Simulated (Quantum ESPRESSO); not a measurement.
Crystal: CeO.

```
Ce O
1.0
     0.00000    2.48314    2.48314
     2.48314    0.00000    2.48314
     2.48314    2.48314    0.00000
Ce O
1 1
Direct
  0.00000 0.00000 0.00000
  0.50000 0.50000 0.50000
```

The cell comes from a database or a generator and needn't be the stable form of this composition.

```yaml
Program: Quantum ESPRESSO 7.5
Task: single point
Functional: PBE
Potentials_or_basis: SSSP 1.3 efficiency PBE
Cutoff: 748 eV
Density_cutoff: 5987 eV
k_mesh: 9 × 9 × 9
Occupations: fermi-dirac, width 0.05 eV
Spin: collinear spin, ferromagnetic start
Starting_moments: "[1.0, 0.0] μB"
```

On this cell: pressure 2.2 GPa; largest force zero by symmetry; net moment 0.00 μB per cell; band gap on the k mesh none (metal or under the smearing width).

The same run follows on a disturbed copy (atoms moved at random, drawn with an rms of 0.05 Å):

```
CELL_PARAMETERS angstrom
0.00000 2.48314 2.48314
2.48314 0.00000 2.48314
2.48314 2.48314 0.00000
ATOMIC_POSITIONS crystal
Ce 0.98483 0.97972 0.02213
O 0.49583 0.50469 0.50630
```

Question: What changes?

Answer: The energy (extrapolated to zero smearing) moves by +14.7 meV/atom; pressure 2.7 GPa; largest force 0.633 eV/Å; net moment 0.00 μB per cell; band gap on the k mesh none (metal or under the smearing width).

Forces in eV/Å, atoms in the order of the input:
```
Ce   0.154 -0.081  0.609
O   -0.154  0.081 -0.609
```

Stress tensor (GPa, compression positive):
```
 2.54  0.01 -0.04
 0.01  2.52  0.02
-0.04  0.02  3.08
```

Caveats: the magnetic or orbital state may not be the lowest; spin-orbit coupling is left out, which moves the levels of the heavy elements; without U or exact exchange the f levels are misplaced, which can close gaps and shift moments and volumes.

Cost: of two timed runs behind this (PBE single point; inputs of 2 atoms), the shorter took 96 s of wall time and the longer 19 min, on one thread of Arm Neoverse V2. Launch command of the longer: `OMP_NUM_THREADS=1 pw.x -in pw.in > pw.out`. The hosts were shared with other jobs.
